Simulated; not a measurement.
# Nb under changes of volume

One of the cells (18.428 Å³/atom); the others are scaled copies at fixed shape and fractional positions:

```
Nb
1.0
    -1.66395    1.66395    1.66395
     1.66395   -1.66395    1.66395
     1.66395    1.66395   -1.66395
Nb
1
Direct
  0.00000 0.00000 0.00000
```

| Item | Value |
| --- | --- |
| Program | unnamed code |
| Functional | r2SCAN |
| Potentials or basis | all-electron LAPW, scalar-relativistic |
| Cutoff | 217 eV (chosen from the basis error) |
| Basis error allowed | 0.001 eV/atom |
| k mesh | 11 × 11 × 11 |
| Occupations | fermi-dirac, width 0.05 eV |
| Spin | no spin polarisation |

```csv
volume (Å³/atom),energy over the lowest point (meV/atom),pressure (GPa)
17.322,20.13,8.4
17.691,5.42,4.2
18.060,0.00,0.3
18.428,3.21,-3.2
18.797,14.31,-6.4
19.165,32.56,-9.3
19.534,?,?
```

Question: What does the run at 19.534 Å³/atom give?

Answer: Energy over the lowest point 57.25 meV/atom; pressure -12.0 GPa.

Worked out: A Birch-Murnaghan fit of order 3 (a polynomial in V^(-2/3)) to the other rows has its minimum at 18.10 Å³/atom with B0 = V·E''(V) = 181 GPa and B' = 3.2. It gives 57.53 meV/atom at 19.534 Å³/atom, against the run's 57.25, and -dE/dV = -12.2 GPa, against -12.0.

Energies are extrapolated to zero smearing.

Time and hardware: 7 timed runs behind this (r2SCAN single point) took 1.9 to 2.1 s of wall time each (median 2.1 s), on one thread of AMD EPYC 9R45 (Zen 5). Launch command: `dft run input.yaml --threads 1 --pin off --max-ram 3072MiB --backend cpu --events-out ev --progress --plain --runs-dir out`. The hosts were shared, and the program was a development build.
